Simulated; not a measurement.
O3HI (P2_12_12_1) from a database of computed structures, relaxed with r2SCAN+rVV10. It is orthorhombic, P2_12_12_1 (No. 19); a = 5.448 Å, b = 5.781 Å, c = 7.585 Å in the conventional setting, 11.95 Å³ an atom. H is surrounded by 2 O at 1.00–1.70 Å; I is surrounded by 4 O at 1.80–2.42 Å; O is surrounded by 1 H at 1.70 Å and 2 I at 1.83–2.42 Å; O is surrounded by 1 H at 1.00 Å and 1 I at 1.92 Å; O is surrounded by 1 I at 1.80 Å.

```
H I O
1.0
     5.44845    0.00000    0.00000
     0.00000    5.78123    0.00000
     0.00000    0.00000    7.58500
H I O
4 4 12
Direct
  0.25891 0.67548 0.63214
  0.75891 0.82452 0.36786
  0.74109 0.17548 0.86786
  0.24109 0.32452 0.13214
  0.28975 0.09169 0.66207
  0.78975 0.40831 0.33793
  0.71025 0.59169 0.83793
  0.21025 0.90831 0.16207
  0.92757 0.02521 0.25658
  0.42757 0.47479 0.74342
  0.07243 0.52521 0.24342
  0.57243 0.97479 0.75658
  0.33994 0.19681 0.07961
  0.83994 0.30319 0.92039
  0.66006 0.69681 0.42039
  0.16006 0.80319 0.57961
  0.10000 0.83420 0.94609
  0.60000 0.66580 0.05391
  0.90000 0.33420 0.55391
  0.40000 0.16580 0.44609
```

3 runs of a plane-wave code on this cell differ in the functional (and in the settings that go with it). Levels are in eV from each run's valence top; v1 is the last filled band, c1 the first empty one.

Run A, mean stress +1.1 GPa (compression positive):
```tsv
point	v5	v3	v1	c1	c2	c3
Γ	-0.50	-0.36	-0.08	3.60	3.80	4.07
X	-0.72	-0.46	-0.19	3.87	3.87	5.19
S	-0.69	-0.50	-0.33	4.34	4.34	4.38
```

Run B, mean stress -0.9 GPa (compression positive):
```tsv
point	v5	v3	v1	c1	c2	c3
Γ	-0.72	-0.57	-0.08	5.19	5.44	5.71
X	-0.94	-0.70	-0.23	5.51	5.51	6.92
S	-0.85	-0.75	-0.47	6.01	6.01	6.03
```

Run C, mean stress -0.8 GPa (compression positive):
```tsv
point	v5	v3	v1	c1	c2	c3
Γ	-0.71	-0.55	-0.08	4.46	4.71	4.97
X	-0.92	-0.68	-0.22	4.77	4.77	6.17
S	-0.84	-0.72	-0.46	5.27	5.27	5.28
```

Question: Match the runs to r2SCAN, HSE06, PBE0.

Answer: A is r2SCAN, B is PBE0, C is HSE06. In order of the gap: r2SCAN 3.60, HSE06 4.46, PBE0 5.19 eV.

(Simulation; spin polarisation is off.)

No spin-orbit coupling is included; it can move band edges with weight on the heavy atoms by tenths of an eV.

The program warns that its thresholds are loose for a hybrid's stress.

The meshes of the hybrids are coarse, so their gaps aren't converged to the digits shown.

Timing: 6 timed runs behind this (inputs of 20 atoms) took 12 s to 2.6 min of wall time each (median 59 s), on one NVIDIA H100 GPU, with 2 threads of AMD EPYC 7R13 (Zen 3). Of these: PBE band structure, 12 s; r2SCAN single point, 14 s; r2SCAN+rVV10 relaxation, 33 s; HSE06 single point, 1.9 min; PBE0 single point, 2.6 min. Each time covers all that its run computed. The hosts were shared, and the program was a development build.
